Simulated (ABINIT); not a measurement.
Here is an ABINIT 10.8.3 (patched build) calculation.

Contents of run.abi:

```
ndtset 2

pp_dirpath "./"
pseudos "Sc.upf, S.upf"

acell 6.9030063207 6.9030063207 6.9030063207
rprim
     0.0000000000     0.7071067812     0.7071067812
     0.7071067812     0.0000000000     0.7071067812
     0.7071067812     0.7071067812     0.0000000000
ntypat 2
znucl 21 16
natom 2
typat 1 2
xred
     0.5000000000     0.5000000000     0.5000000000
     0.0000000000     0.0000000000     0.0000000000

ecut 39.0

ixc 7

occopt 3
tsmear 0.00183747

nstep 100

iomode 3
prtwf 0
prteig 0
prtebands 0
enunit 1
prtden1 1

kptopt1 1
ngkpt1 9 9 9
nshiftk1 1
shiftk1 0.0 0.0 0.0
nband1 13
tolvrs1 1.0e-10

iscf2 -2
getden2 1
nband2 17
nbdbuf2 2
tolwfr2 1.0e-12
kptopt2 -9
ndivsm2 6
prteig2 1
prtvol2 -3
kptbounds2
     0.0000000000     0.0000000000     0.0000000000
     0.5000000000     0.0000000000     0.5000000000
     0.5000000000     0.2500000000     0.7500000000
     0.3750000000     0.3750000000     0.7500000000
     0.0000000000     0.0000000000     0.0000000000
     0.5000000000     0.5000000000     0.5000000000
     0.6250000000     0.2500000000     0.6250000000
     0.5000000000     0.2500000000     0.7500000000
     0.5000000000     0.5000000000     0.5000000000
     0.3750000000     0.3750000000     0.7500000000
```

Potentials or basis: PseudoDojo NC SR LDA v0.4 stringent.

The run is started by

```console
$ abinit run.abi > log 2>&1
```

Task: Predict the band gap on the k mesh.

Result: None (metal or under the smearing width).

Task: What does it give for the pressure?

Result: -4.4 GPa.

Levels at the corners of the path, in eV from the Fermi level:
```
point  band 5  band 6  band 7  band 8  band 9  band 10  band 11  band 12
    Γ  -15.45   -2.87   -2.87   -2.87   -0.33    -0.33    -0.33     0.18
    X  -14.30   -6.30   -4.12   -4.12   -2.22     1.06     2.32     2.32
    W  -14.09   -5.69   -5.69   -5.35    0.81     0.81     1.95     2.33
    K  -14.12   -6.01   -5.82   -4.59   -0.48     1.98     2.17     2.43
    Γ  -15.45   -2.87   -2.87   -2.87   -0.33    -0.33    -0.33     0.18
    L  -14.00   -7.47   -4.94   -4.94    1.78     1.78     2.05     2.39
    U  -14.12   -6.01   -5.82   -4.59   -0.48     1.98     2.17     2.43
    W  -14.09   -5.69   -5.69   -5.35    0.81     0.81     1.95     2.33
    L  -14.00   -7.47   -4.94   -4.94    1.78     1.78     2.05     2.39
    K  -14.12   -6.01   -5.82   -4.59   -0.48     1.98     2.17     2.43
```

The LDA band structure behind this (2 atoms in its input) took 2.7 min (wall time) on one thread of Arm Neoverse V1. The host was shared with other jobs, which can slow a run.
